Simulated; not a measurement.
# ZnSnO3: the cost of one run

Program: an electronic-structure code. Level of theory: DFT PBE, scalar-relativistic, plane waves, PAW. These are calculated values, not measurements.

## Step 1: The structure to begin with

It takes space group R-3 (No. 148, trigonal). Conventional cell: a = 5.379 Å, b = 5.379 Å, c = 14.295 Å, α = 90.00°, β = 90.00°, γ = 120.00°. Zn (site symmetry 3) is surrounded by 6 O at 2.06 to 2.34 Å. Around Sn (site symmetry 3) lie 6 O at 2.07 to 2.15 Å. Around O (site symmetry 1) lie 2 Zn at 2.06 to 2.34 Å and 2 Sn at 2.07 to 2.15 Å.

Structure file:

```cif
data_structure
_symmetry_space_group_name_H-M 'P 1'
_symmetry_Int_Tables_number 1
_cell_length_a 5.6876
_cell_length_b 5.6876
_cell_length_c 5.6876
_cell_angle_alpha 56.442
_cell_angle_beta 56.442
_cell_angle_gamma 56.442
_cell_volume 119.40
loop_
_atom_site_label
_atom_site_type_symbol
_atom_site_fract_x
_atom_site_fract_y
_atom_site_fract_z
_atom_site_occupancy
Zn1 Zn 0.36546 0.36546 0.36546 1
Zn2 Zn 0.63454 0.63454 0.63454 1
Sn1 Sn 0.14996 0.14996 0.14996 1
Sn2 Sn 0.85004 0.85004 0.85004 1
O1 O 0.04999 0.44576 0.75985 1
O2 O 0.75985 0.04999 0.44576 1
O3 O 0.44576 0.75985 0.04999 1
O4 O 0.95001 0.55424 0.24015 1
O5 O 0.55424 0.24015 0.95001 1
O6 O 0.24015 0.95001 0.55424 1
```

(A quick probe on a coarse mesh, which set the mesh and smearing, is not shown.)

## Step 3: Full relaxation

Contents of input.yaml:

```yaml
crystal:
  lattice:
    - [2.6895127875, 1.5527909318, 4.7649044127]
    - [-2.6895127875, 1.5527909318, 4.7649044127]
    - [0.0, -3.1055818637, 4.7649044127]
  atoms:
    - { symbol: Zn, position: [0.365462, 0.365462, 0.365462] }
    - { symbol: Zn, position: [0.634538, 0.634538, 0.634538] }
    - { symbol: Sn, position: [0.149962, 0.149962, 0.149962] }
    - { symbol: Sn, position: [0.850038, 0.850038, 0.850038] }
    - { symbol: O, position: [0.049987, 0.445762, 0.759846] }
    - { symbol: O, position: [0.759846, 0.049987, 0.445762] }
    - { symbol: O, position: [0.445762, 0.759846, 0.049987] }
    - { symbol: O, position: [0.950013, 0.554238, 0.240154] }
    - { symbol: O, position: [0.554238, 0.240154, 0.950013] }
    - { symbol: O, position: [0.240154, 0.950013, 0.554238] }
basis:
  ecutwfc: 420
kpoints:
  mp_grid: { grid: [6, 6, 6] }
hamiltonian:
  xc: pbe
scf:
  occupations: { method: gaussian, width: 0.02 }
output:
  forces: true
  stress: true
  eigenvalues: true
relax:
  adjacent_minimum: "off"
  f_tol: 0.01
  max_steps: 80
  cell: { stress_tol: 0.05 }
```

Started as:

```
$ dft run input.yaml --threads 1 --pin off --max-ram 2560MiB --backend cpu --events-out ev --progress --plain --runs-dir out
```

Q: Estimate wall time and peak memory on 1 thread of Intel Xeon Platinum 8259CL at 2.50GHz (Skylake/Cascade Lake), shared host.

About 2.8 min, with a peak of 0.59 GiB.
